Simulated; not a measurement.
**BePd: enthalpy against pressure**

BePd, Pm-3m, a = 2.798 Å. The structure is a COD entry; whether it is the stable form wasn't checked. The program: PBEsol, PAW, 420 eV, Γ-centred 14×14×14 mesh on 2 atoms, Gaussian smearing 0.10 eV; no spin polarisation. Cell and atoms are relaxed at each pressure, and no other structure is tried, so the rows at high pressure may lie past a change of phase. y is the enthalpy over the state at zero pressure; there V0 = 10.948 Å³/atom. The pressures are the targets, met within 0.07 GPa.

```
P (GPa) y (eV/atom)
   -3.0      -0.2066
    0.0       0.0000
    3.0       0.2034
    8.0       0.5359
   15.0       0.9894
   30.0            ?
   60.0       3.6670
```

Problem. Fit y = c1 P + c2 P² + c3 P³ to the other rows, say what c1 and c2 mean, and predict the missing value.

Solution. Least squares on the rows shown. y = 0.068305 P − 0.00016889 P² + 8.1798×10⁻⁷ P³. Since dH/dP = V, c1 is V0: 0.068305 eV/GPa × 160.2 = 10.942 Å³ against 10.948; c2 = −V0/(2B0) gives B0 = 202 GPa, where a Birch–Murnaghan fit to the volumes of the same runs (not shown) gives 191 GPa: a cubic over this range folds the higher terms into c2. At P = 30.0 the fit asked for gives 1.9192 eV/atom. The run gave 1.9222 eV/atom, so the fit is 0.0030 eV/atom too low, 0.077 % of the span of the series, against an rms of 0.00010 eV/atom on the fitted rows. With a term in P⁴ added, a fit to the same known rows predicts 1.9229 eV/atom, so most of the miss is curvature that the known rows already hold.

The mesh isn't the same in all rows (14×14×14, 16×16×16).

Timing: 7 of the runs behind this (inputs of 2 atoms) needed 6 to 10 s of wall time each (median 9.2 s), on one thread of Arm Neoverse V1. For example: PBEsol cell relaxation, 10 s. Launch command of the longest: `dft run input.yaml --threads 1 --pin off --max-ram 2560MiB --backend cpu --events-out ev --progress --plain --runs-dir out`. The hosts were shared with other jobs. The program was a development build.
